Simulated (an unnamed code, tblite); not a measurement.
GeSe2: GFN1-xTB, run from Python

These are simulated results from tblite 0.8.0, not measurements. The cell began as a database structure and was relaxed with r2SCAN in plane waves (unnamed code). All runs are without spin polarisation.

The symmetry is I-42d (No. 122, tetragonal); a = 5.958 Å, c = 9.540 Å in the conventional setting, 28.22 Å³ an atom. Around Ge lie 4 Se at 2.37 Å; around Se lie 2 Ge at 2.37 Å.

tblite solves periodic systems at the zone centre alone, so the script builds a cluster of 2×2×1 conventional cells (48 atoms), which folds in a coarse mesh of k points.

run.py reads:

```python
import json
from ase import Atoms
from ase.build import make_supercell
from ase.units import Bohr, GPa, Hartree
from tblite.interface import Calculator

atoms = Atoms(['Ge', 'Ge', 'Se', 'Se', 'Se', 'Se'],
              cell=[[-2.97904848, 2.97904848, 4.77011535], [2.97904848, -2.97904848, 4.77011535], [2.97904848, 2.97904848, -4.77011535]],
              scaled_positions=[[0.75, 0.25, 0.5], [0.0, 0.0, 0.0], [0.638641053, 0.625, 0.513641053], [0.375, 0.888641053, 0.013641053], [0.875, 0.361358947, 0.986358947], [0.111358947, 0.125, 0.486358947]],
              pbc=True)
cluster = make_supercell(atoms, [[0, 2, 2], [2, 0, 2], [1, 1, 0]])
calc = Calculator('GFN1-xTB', cluster.numbers, cluster.positions / Bohr, lattice=cluster.cell[:] / Bohr, periodic=cluster.pbc)
calc.set('temperature', 0.02 / Hartree)
calc.set('max-iter', 150)
res = calc.singlepoint()
levels = res.get('orbital-energies') * Hartree
nv = round(res.get('orbital-occupations').sum() / 2)
cells = len(cluster) // len(atoms)
out = {'energy_per_cell': res.get('energy') * Hartree / cells, 'homo': levels[nv - 1], 'lumo': levels[nv],
       'stress': (-res.get('virial') * Hartree / cluster.get_volume() / GPa).tolist(), 'charges': res.get('charges')[:len(atoms)].tolist(), 'electrons': 2 * nv / cells}
json.dump(out, open('results.json', 'w'))
for key, value in out.items():
    print(key, value)
```

Command: `python run.py`.

The log:

```
------------------------------------------------------------
  cycle        total energy    energy error   density error
------------------------------------------------------------
      1     -135.1711124163  -1.3503692E+02   3.3250475E-01
      2     -134.0285401028   1.1425723E+00   3.3665843E-01
      3     -136.2095318361  -2.1809917E+00   1.5118941E-01
      4     -136.4261900122  -2.1665818E-01   6.1347830E-03
      5     -136.4274787155  -1.2887033E-03   1.2125045E-03
      6     -136.4275002618  -2.1546301E-05   2.6025405E-04
      7     -136.4274938328   6.4290485E-06   3.5589962E-04
      8     -136.4275010539  -7.2211847E-06   8.6447352E-05
      9     -136.4275011056  -5.1624141E-08   3.0874663E-05
     10     -136.4275011289  -2.3353437E-08   5.7316592E-06
------------------------------------------------------------

energy_per_cell -464.0476746948518
homo -9.855636328521177
lumo -6.611371917400958
stress [[-5.60669560000085, -1.7476764355981738e-07, 1.483151599449923e-07], [-1.7476764393386475e-07, -5.606694552254722, -1.937621307405626e-07], [1.4831516013480978e-07, -1.9376213049208501e-07, -2.171340368307505]]
charges [0.11847970127100693, 0.11847315233178002, -0.05924065585819579, -0.05923783176418146, -0.05924944048724369, -0.05924702778505788]
electrons 32.0
```

The cycle table is in hartree for the whole cluster, and the lines after it are in eV (the energy for one cell). The printed stress is in GPa and positive in compression, and the pressure is its mean diagonal.

GFN1-xTB gives a gap of 3.24 eV. On the same cell, plane-wave PBE (unnamed code, 6×6×6 k points and the special points) gives a gap of 1.67 eV and r2SCAN a gap of 1.99 eV; on shared hosts these took about 32 and 65 core-seconds on the 6-atom cell. Semilocal gaps usually lie below measured ones. xTB was fitted to molecules, so gaps, charges and pressures of solids can be far off, and the gap also depends on the size of the cluster.

The same script was run on cells scaled at fixed shape and fractional coordinates:

| volume (Å³/atom) | energy (meV/atom) | pressure (GPa, positive in compression) | gap (eV) |
| --- | --- | --- | --- |
| 24.84 | -7.8 | 4.91 | 3.58 |
| 26.53 | -28.4 | -0.67 | 3.43 |
| 28.22 | 0.0 | -4.46 | 3.24 |
| 29.92 | 61.8 | -7.07 | 2.96 |
| 31.61 | 146.7 | -8.89 | 2.68 |

A Birch-Murnaghan fit puts the minimum at 26.29 Å³/atom, 6.8 % below the given cell, with a bulk modulus of 74.7 GPa at fixed shape.

xTB was fitted mostly to molecules, and a small cluster samples few k points, so gaps, pressures and kinks along a curve can be far from a solid's.

The runs are scalar-relativistic, without spin-orbit coupling.
